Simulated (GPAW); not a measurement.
BPO4:

```
P O B
1.0
    -2.16600    2.16600    3.32000
     2.16600   -2.16600    3.32000
     2.16600    2.16600   -3.32000
P O B
1 4 1
Cartesian
  0.0000 0.0000 0.0000
  3.2057 0.5978 -0.8698
  1.5682 1.0397 4.1898
  -1.0397 1.5682 2.4502
  0.5978 1.1263 0.8698
  0.0000 2.1660 1.6600
```

Program: GPAW 26.7.0. Alike in all runs: task band structure; no spin polarisation; cell as given; k mesh 6 × 6 × 6; cutoff (eV) 800; smearing fermi-dirac 0.05 eV.

Order these runs on this cell by their pressure, lowest first.
A. level PBEsol; potentials or basis PAW data sets generated in the run's folder for this functional, pw
B. level LDA; potentials or basis the program's PAW data sets (release 1.2.1) made for this functional, pw
C. level r2SCAN; potentials or basis GPAW PAW data sets (gpaw-data 1.2.1), pw

B (1.1 GPa), C (3.7 GPa), A (6.5 GPa).

Caveats: the PAW data sets were made with another functional, which shifts forces and pressure a little (some runs).

Not every run made on this cell is shown here.

Wall times with 6 atoms in the input: LDA band structure, 2.5 min; PBEsol band structure, 2.6 min; r2SCAN band structure, 6.8 min. They ran on one thread of Intel Xeon Platinum 8488C (Sapphire Rapids). Each time covers all that its run computed. The hosts were shared with other jobs, which can slow a run.
